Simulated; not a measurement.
Rb2SnH12N6: 119Sn Mössbauer parameters

Cell: a computed structure from the Materials Project (it need not be an observed phase), atoms as given.

Space group P-3 (No. 147); a = 6.7930, c = 5.7173 Å, γ = 120.00°.

```
site  Wyckoff  site symmetry       x       y       z
  Rb       2d            3..  0.6667  0.3333  0.7950
  Sn       1a           -3..  0.0000  0.0000  0.0000
  H4       6g              1  0.2654  0.4151  0.7831
 H10       6g              1  0.0546  0.2550  0.6111
   N       6g              1  0.0923  0.3055  0.7823
```

One atom of each set is listed.

All values are calculated (DFT, r2SCAN, plane waves and PAW, scalar-relativistic, 500 eV cutoff, Γ-centred 5×5×5 k-points, Fermi–Dirac smearing 0.02 eV), not measured.

Isomer shifts (against SnO₂) follow from the electron density at the nucleus, δ = α(ρ − ρ₀), with α = 0.093 mm s⁻¹ a₀³ and ρ₀ = 183072.84 a₀⁻³ from a line fitted to 8 measured compounds at this level of theory (rms miss 0.14 mm/s). ΔE_Q = ½eQV_zz(1 + η²/3)^½ with Q = -0.132 b for the 23.9 keV state.

Problem. Give the isomer shift and quadrupole splitting of each Sn site.

Solution. 

```
site  atoms    first shell  ρ − ρ₀ (a₀⁻³)  δ (mm/s)  ΔE_Q (mm/s)     η
  Sn      1  6 N at 2.22 Å            4.7      0.44         0.15  0.00
```

The shift of Sn is typical of Sn(IV) in an ionic setting.

The largest force is 0.4 eV/Å, so the atoms aren't at the calculated equilibrium and relaxing them would move these values. Without spin–orbit coupling (the program notes it for Sn) the gradients can shift by some per cent, and by up to a factor of two, as the program warns. With these PAW files V_zz is typically within 2 to 3 % of all-electron values, but misses above 10 % occur on Sn.

Hardware: 1 thread of Intel Xeon Platinum 8259CL CPU @ 2.50GHz (Skylake/Cascade Lake) (x86_64; 16 cores open to the job, memory cap 2.5 GiB, no GPU), a shared host with a load of 0.4 a core. Wall time 53 s, CPU time 53 s, peak memory 1.2 GiB.
